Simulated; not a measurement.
# InP: convergence with ecutrho ratio

Crystal: InP.

```
In P
1.0
     4.16811    0.00000    0.00000
    -2.08406    3.60969    0.00000
     0.00000    0.00000    6.83999
In P
2 2
Direct
  0.33333 0.66667 0.00020
  0.66667 0.33333 0.50020
  0.33333 0.66667 0.37480
  0.66667 0.33333 0.87480
```

Measurements of this composition are mostly on another form, of space group No. 216.

```yaml
Program: an electronic-structure code
Task: convergence study
Functional: PBE
Potentials_or_basis: built-in PAW
Cutoff: 420 eV
Density_cutoff: 1680 eV
k_mesh: 6 × 6 × 4
Occupations: cold, width 0.05 eV
Spin: no spin polarisation
```

These are the settings of the first run; the series varies ecutrho ratio, with any setting tied to it.

Hardware: 2 threads of Intel(R) Xeon(R) Processor @ 2.50GHz (Skylake/Cascade Lake), with other jobs on the host.

```tsv
ecutrho ratio	energy less the tightest run, at zero smearing (meV/atom)	SCF cycles	CPU time (s)	peak memory (GiB)
4	0.00	6	8.3	0.36
5	0.00	6	8.9	0.37
6	0.00	6	9	0.38
8	0.00	6	9	0.41
10	0.00	6	9.7	0.46
12	0.00	6	11	0.5
```

Against the tightest run, the energy stays within 1 meV/atom from 4 on. The tightest run that finished is the yardstick and may itself not be fully converged.
